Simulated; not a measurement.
## NiO2: equation of state with LDA

The system is NiO2.

```
CELL_PARAMETERS angstrom
1.40213 0.80952 6.97429
-1.40213 0.80952 6.97429
0.00000 -1.61904 6.97429
ATOMIC_POSITIONS crystal
Ni 0.00000 0.00000 0.00000
O 0.37879 0.37879 0.37879
O 0.62121 0.62121 0.62121
```

The cell comes from a database or a generator and needn't be the stable form of this composition.

```
Program             : unnamed code
Task                : equation of state
Functional          : LDA
Potentials or basis : built-in PAW
Cutoff              : 420 eV
Density cutoff      : 1680 eV
k mesh              : 11 × 11 × 11
Occupations         : fermi-dirac, width 0.05 eV
Spin                : collinear spin, ferromagnetic start
Starting moments    : [1.0, 0.0, 0.0] μB
```

| Property | Result |
| --- | --- |
| Equilibrium volume | 14.88 Å³/atom (rough: see the caveat) |
| Bulk modulus at fixed shape and positions | 147 GPa (rough) |

Energy against volume, from the lowest point:
| volume (Å³/atom) | energy (meV/atom) |
| --- | --- |
| 14.882 | 0.00 |
| 15.199 | 3.02 |
| 15.516 | 11.54 |
| 15.832 | 24.93 |
| 16.149 | 42.69 |
| 16.466 | 64.29 |
| 16.782 | 89.35 |

All runs of the series together: 2.2 min on 2 threads of AMD EPYC 7R43 64-Core Processor (Zen 3) (shared host).

Caveat: the minimum lies near or beyond the end of the volumes run; the cell was scaled at fixed shape and fractional positions, which overstates the stiffness of a crystal with free parameters, most of all of layers and chains.
